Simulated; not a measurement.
# Polymorphs of Ta2Co

The calculation used an electronic-structure code, DFT PBE, scalar-relativistic, plane waves, PAW. All cells share a 420 eV cutoff and Γ-centred k meshes spaced at most about 0.3 Å⁻¹ (about 0.25 or finer for metals, 2π included). Spin is collinear in cells that carry moments; the others ran without spin or lost their moments.

Formation energies are uncorrected and refer to the elements' standard structures at the same level.

All energies are static (0 K, no zero-point motion). Larger cells and other orderings weren't all tried, so the list isn't exhaustive. These runs have no spin–orbit coupling, which can matter for Ta. A magnetic state wasn't ruled out in cells without spin, among them I4/mcm, P4_2/nmc. The magnetic state reached may not be the lowest.

Invented guesses and database cells were relaxed alike, and ends that match in structure, energy and magnetic state were merged. ΔE counts from the first row. Coordination counts all near atoms (those within 1.25 times the shortest distance at each site; a plus sign parts nearer from farther groups). The ends were matched against large subsets of the Crystallography Open Database and the Materials Project, so a missing match doesn't prove that a structure is unreported.

| # | reached from | type and space group | atoms | Å³/atom | coordination | ΔE (meV/atom) | gap on mesh (eV) | moments | in databases |
| --- | --- | --- | --- | --- | --- | --- | --- | --- | --- |
| 1 | a Materials Project cell | I4/mcm (No. 140) | 6 | 15.6 | Ta 15, Co 10 | 0 | 0.00 | none | Materials Project, matches COD |
| 2 | MoSi2 (C11b) type (I4/mmm) | I4/mmm (No. 139) | 3 | 15.9 | Ta 14, Co 8+6 | 207 | 0.00 | parallel, 1.3 μB | no match |
| 3 | random cell | Cmmm (No. 65) | 3 | 16.0 | Ta 10, Co 12 | 417 | 0.00 | none | no match |
| 4 | ZnCl2 type (P4_2/nmc) | P4_2/nmc (No. 137) | 6 | 16.9 | Ta 2+8, Co 4+4 | 693 | 0.00 | none | no match |

The lowest: Space group I4/mcm (No. 140), tetragonal, a = 6.127 Å, c = 4.979 Å. Ta is surrounded by 4 Co at 2.61 Å, 3 Ta at 2.79–2.93 Å and 8 Ta at 3.18–3.25 Å; around Co lie 2 Co at 2.49 Å and 8 Ta at 2.61 Å. Its energy over the elements is −0.26 eV/atom. It is a structure that the Crystallography Open Database (COD) lists.

```
CELL_PARAMETERS angstrom
-3.06359 3.06359 2.48940
3.06359 -3.06359 2.48940
3.06359 3.06359 -2.48940
ATOMIC_POSITIONS crystal
Ta 0.66108 0.16108 0.82216
Ta 0.16108 0.33892 0.50000
Ta 0.83892 0.66108 0.50000
Ta 0.33892 0.83892 0.17784
Co 0.25000 0.25000 0.00000
Co 0.75000 0.75000 0.00000
```

The second: Space group I4/mmm (No. 139), tetragonal, a = 3.145 Å, c = 9.662 Å. Ta has 4 Co at 2.69 Å, 4 Ta at 2.86 Å, 5 Ta at 3.03–3.14 Å and 1 Co at 3.31 Å; Co is surrounded by 8 Ta at 2.69 Å, 4 Co at 3.14 Å and 2 Ta at 3.31 Å. Counting all near atoms, the first has Ta 15, Co 10 and the second has Ta 14, Co 8+6. Cells relaxed within their symmetry can be saddle points.

```
Ta Co
1.0
    -1.57239    1.57239    4.83118
     1.57239   -1.57239    4.83118
     1.57239    1.57239   -4.83118
Ta Co
2 1
Direct
  0.65695 0.65695 0.00000
  0.34305 0.34305 0.00000
  0.00000 0.00000 0.00000
```

Some types were kept out of the candidates beforehand, so the set may lack a known form.
